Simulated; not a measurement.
## Li2GeF6: field gradients at two levels of theory

Cell: a structure deposited in the COD whose atoms were relaxed with PBE, the cell held.

```xyz
27
Lattice="8.4100 0.0000 0.0000 -4.2050 7.2833 0.0000 0.0000 0.0000 4.6200" Properties=species:S:1:pos:R:3 pbc="T T T"
Li    2.9544    5.1172    2.3100
Li    2.5012    0.0000    2.3100
Li   -1.2506    2.1661    2.3100
Li    1.5445    2.6751    0.0000
Li    5.3211    0.0000    0.0000
Li   -2.6605    4.6082    0.0000
Ge    0.0000    0.0000    0.0000
Ge    0.0000    4.8555    2.3620
Ge    4.2050    2.4278    2.2580
F    -2.9284    6.4820    3.5955
F     0.0556    1.5062    3.5955
F     2.8728    6.5784    3.5955
F     7.0778    0.7049    1.0245
F     1.2766    0.8013    1.0245
F     4.2606    5.7771    1.0245
F    -1.3340    5.5601    1.3319
F     0.0568    3.3479    1.3319
F     1.2772    5.6585    1.3319
F     5.4822    1.6248    3.2881
F     2.8710    1.7231    3.2881
F     4.2618    3.9354    3.2881
F     1.3623    4.2148    3.3959
F    -0.1263    6.3557    3.3959
F    -1.2360    3.9961    3.3959
F     2.9690    3.2872    1.2241
F     5.5673    3.0685    1.2241
F     4.0787    0.9276    1.2241
```

Atoms are numbered from 1 in the order listed; like atoms form one site, named after its first atom.

First run. Computed with an electronic-structure code: DFT, PBE, plane waves and PAW, scalar-relativistic, 420 eV cutoff, Γ-centred 3×3×5 k-points, Fermi–Dirac smearing 0.02 eV.

```csv
site,atom,V_zz (10²¹ V/m²),η
Li1,1,-0.027,0.69
Li4,4,-0.033,0.98
Ge7,7,0.78,0.00
Ge8,8,0.69,0.00
F10,10,13.50,0.28
F16,16,13.70,0.29
F22,22,13.87,0.27
```

Second run. The same atoms and settings, except that the functional is r2SCAN and the cutoff is 500 eV.

(1) Given the first result, estimate the second.

Answers

(1) 

| site | atom | V_zz | η | change of V_zz |
| --- | --- | --- | --- | --- |
| Li1 | 1 | -0.036 | 0.30 | -0.01 |
| Li4 | 4 | -0.039 | 0.65 | -0.01 |
| Ge7 | 7 | 0.79 | 0.00 | +0.01 |
| Ge8 | 8 | 0.70 | 0.00 | +0.01 |
| F10 | 10 | 13.51 | 0.27 | +0.01 |
| F16 | 16 | 13.72 | 0.28 | +0.02 |
| F22 | 22 | 13.88 | 0.26 | +0.01 |

No V_zz moves by more than 0.03. In per cent, |V_zz| changes by +1 on Ge, 0 on F (all sites that start above 0.5).

For the second run: The largest force is 0.5 eV/Å, so the atoms aren't at the calculated equilibrium and relaxing them would move these values.

Cost: of two timed runs behind this (inputs of 27 atoms), the shorter needed 2.2 min of wall time and the longer 5.2 min, on one thread of Arm Neoverse V1. Launch command: `dft run input.yaml --threads 1 --pin off --max-ram 3072MiB --backend cpu --events-out ev --progress --plain --runs-dir out`. The hosts were shared with other jobs. The program was a development build.
